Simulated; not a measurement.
AlGaP2: distorted cells

The calculation used an electronic-structure code, DFT PBE, scalar-relativistic, plane waves, PAW.

Plane waves to 420 eV, a k mesh through Γ of 8×8×6 on the computed 4-atom cell and Gaussian smearing (0.02 eV); no spin polarisation.

Reference cell:

```
CELL_PARAMETERS angstrom
3.86549 0.00000 0.00000
0.00000 3.86549 0.00000
0.00000 0.00000 5.45561
ATOMIC_POSITIONS crystal
Al 0.50000 0.50000 0.50000
Ga 0.00000 0.00000 0.00000
P 0.00000 0.50000 0.25039
P 0.50000 0.00000 0.74961
```

Each variant moves atoms of this cell by the vectors given, if any (Å), and then applies a symmetric strain (tensor components, Cartesian axes). The reference cell isn't relaxed at this level. Energies are per atom at zero smearing, counted from the lowest variant. Pressure is positive in compression.

1. strain (xx yy zz yz xz xy, %) -1.04 -1.04 -4.87 -4.00 -4.00 -1.75; moves: Al1 (-0.017, 0.017, 0.000); Ga2 (-0.006, 0.006, 0.000); P3 (0.024, 0.001, 0.030); P4 (-0.001, -0.024, -0.030)
2. strain (xx yy zz yz xz xy, %) 4.96 2.95 6.94 0.00 0.00 -0.76; moves: Al1 (0.000, 0.000, 0.062); Ga2 (0.000, 0.000, -0.079); P3 (0.000, 0.000, -0.038); P4 (0.000, 0.000, 0.054)
3. no strain; moves: P4 (0.000, 0.375, 0.000)
4. strain (xx yy zz yz xz xy, %) -1.85 -1.85 -7.85 0.00 0.00 0.00; moves: P3 (0.000, 0.000, -0.354); P4 (0.000, 0.000, 0.354)
5. strain (xx yy zz yz xz xy, %) -2.59 -2.59 -5.59 0.00 0.00 0.00; moves: P3 (0.000, 0.000, -0.354); P4 (0.000, 0.000, 0.354)
6. strain (xx yy zz yz xz xy, %) -2.82 -2.82 6.18 0.00 0.00 0.00; moves: P3 (0.000, 0.000, 0.141); P4 (0.000, 0.000, -0.141)
7. strain (xx yy zz yz xz xy, %) 0.11 0.11 -1.39 0.00 0.00 0.00; moves: P3 (0.000, 0.000, -0.141); P4 (0.000, 0.000, 0.141)
8. strain (xx yy zz yz xz xy, %) -2.76 -3.06 -2.83 -0.08 -0.50 -0.32; moves: Al1 (-0.003, -0.025, -0.024); Ga2 (0.007, 0.015, -0.005); P3 (0.005, 0.010, 0.042); P4 (-0.009, 0.000, -0.013)
9. strain (xx yy zz yz xz xy, %) 5.92 5.92 -0.08 0.00 0.00 0.00; moves: P3 (0.000, 0.000, 0.085); P4 (0.000, 0.000, -0.085)

```
variant  ΔE (meV/atom) P (GPa) largest force (eV/Å) gap on mesh (eV) space group
      1          123.7    12.03                  2.33              0.93           C2
      2           34.8    -7.19                  1.00              0.95           P2
      3          142.2     4.81                  4.95              0.92           Pm
      4          543.0    21.13                  5.58              0.94        P-4m2
      5          548.3    20.45                  5.81              1.07        P-4m2
      6           47.2     3.12                  2.18              0.50        P-4m2
      7           20.9     3.86                  2.13              1.45        P-4m2
      8           15.4    11.53                  0.81              1.26           P1
      9            0.0    -5.64                  0.76              1.30        P-4m2
```

Time and hardware: 9 timed runs behind this (PBE single point; inputs of 4 atoms) needed 6.6 to 23 s of wall time each (median 10 s), on one thread (processor not recorded). The program was a development build.
